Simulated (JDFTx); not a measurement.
TmN:

```
CELL_PARAMETERS angstrom
0.00000 2.40450 2.40450
2.40450 0.00000 2.40450
2.40450 2.40450 0.00000
ATOMIC_POSITIONS crystal
Tm 0.00000 0.00000 0.00000
N 0.50000 0.50000 0.50000
```

```yaml
Program: JDFTx 1.7.0 (patched build)
Task: single point
Functional: PBE
Potentials_or_basis: PseudoDojo-SR-PBE-0.4 3+ lanthanide files (Tm) + PseudoDojo-SR-PBE-0.5-standard (N)
Cutoff: 1143 eV
Density_cutoff: 9143 eV
k_mesh: 10 × 10 × 10
Occupations: fermi-dirac, width 0.05 eV
Spin: no spin polarisation
```

On this cell: largest force zero by symmetry; band gap on the k mesh 0.17 eV, indirect (least direct gap 0.66 eV).

The same run follows on a disturbed copy (atoms moved at random, drawn with an rms of 0.05 Å):

```
Tm N
1.0
     0.00000    2.40450    2.40450
     2.40450    0.00000    2.40450
     2.40450    2.40450    0.00000
Tm N
1 1
Cartesian
  -0.0203 -0.0121 -0.0272
  2.3981 2.3771 2.3464
```

Question: What changes?

Answer: The energy moves by +0.4 meV/atom; largest force 0.042 eV/Å; band gap on the k mesh 0.20 eV, indirect (least direct gap 0.68 eV).

Forces on the atoms (eV/Å):
```
Tm   0.015 -0.017 -0.036
N   -0.015  0.017  0.036
```

Caveats: spin-orbit coupling is left out, which moves the levels of the heavy elements; the 4f electrons are frozen in the core as for a trivalent ion, so they carry no moment and show no levels.

A k mesh can miss the band edges.

Timing: of two timed runs behind this (PBE single point; inputs of 2 atoms), the shorter took 81 s of wall time and the longer 14 min, on one thread of Arm Neoverse V1. Launch command: `jdftx -c 1 -i TmN.in -o TmN.out`. The hosts were shared with other jobs.
